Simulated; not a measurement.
**P: P interstitial**

Method: DFT PBE+D3(BJ), scalar-relativistic, plane waves, PAW. Run with 420 eV cutoff, 5×5×5 k-mesh, Gaussian smearing of 0.10 eV, no spin polarisation.

Host crystal, relaxed:

```yaml
crystal:
  lattice:
    - [1.66126, -5.09576, 0.00000]
    - [1.66126, 5.09576, 0.00000]
    - [0.00000, 0.00000, 4.16686]
  atoms:
    - { symbol: P, position: [0.10638, 0.89362, 0.92810] }
    - { symbol: P, position: [0.60638, 0.39362, 0.57190] }
    - { symbol: P, position: [0.89362, 0.10638, 0.07190] }
    - { symbol: P, position: [0.39362, 0.60638, 0.42810] }
```

Supercell of 8 atoms, rows in host cell vectors: 1 1 -1; 1 1 1; 0 -1 0. Atoms relax at the host's cell, keeping the symmetry that the supercell leaves at the site. The cell is small, so energies carry finite-size errors of tenths of an eV. The host is a metal. Atoms are taken from and returned to the elements' standard states.

A cell with an odd number of electrons and no spin polarisation is a metal by construction and may be lower with spin.

Defect: P interstitial at (0.000, 0.000, 0.500) of the host cell.

Q: What is the formation energy of the neutral defect?

A: 1.95 eV.

Q: Does the neutral defect carry a moment, and how do its surroundings relax?

A: The neutral run had no spin polarisation, so a moment wasn't tested. The nearest neighbours before are 4 P at 2.01 Å, 2 P at 2.09 Å; after relaxation the atoms near the site are 2 P at 2.28 Å, 2 P at 2.50 Å, 2 P at 2.94 Å; the largest move is 1.09 Å.

Wall-clock times, where recorded: PBE+D3(BJ) single point (8 atoms), 3.2 s on 4 threads of Arm Neoverse V2; PBE+D3(BJ) relaxation (9 atoms), 64 s on 4 threads of Intel Xeon 6975P-C (Granite Rapids). Launch command: `dft run input.yaml --threads 4 --pin off --max-ram 10240MiB --backend cpu --events-out ev --progress --plain --runs-dir out`. Each time covers all that its run computed. The machines were shared with other jobs. The program was a development build.
